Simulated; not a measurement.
Crystal: CoO.

```xyz
2
Lattice="1.5055 0.8692 2.4399 -1.5055 0.8692 2.4399 0.0000 -1.7384 2.4399" Properties=species:S:1:pos:R:3 pbc="T T T"
Co    0.0000    0.0000    0.0000
O     0.0000    0.0000    3.6599
```

The cell is a database's computed one.

Program: an electronic-structure code. Alike in all runs: task band structure; potentials or basis all-electron LAPW, scalar-relativistic; spin collinear, ferromagnetic start; k mesh 11 × 11 × 11; smearing fermi-dirac 0.05 eV; basis error allowed 0.001 eV/atom.

**Question.** Order these runs on this cell by their pressure, lowest first.
A. level LDA; cell as given; cutoff (eV) 362
B. level r2SCAN; cell as given; cutoff (eV) 363
C. level PBEsol; cell strain_shear_xy = 0; cutoff (eV) 362

**Answer.** A (-17.9 GPa), C (-9.2 GPa), B (0.3 GPa).

Caveats: a cell with one magnetic atom can't hold antiferromagnetic order, which such compounds often take.

Wall-clock times with 2 atoms in the input: LDA band structure, 27 s; PBEsol band structure, 28 s; r2SCAN band structure, 56 s. They ran on 2 threads of Arm Neoverse V2. Each time covers all that its run computed. The hosts were shared, so the times are rough. The program was a development build.
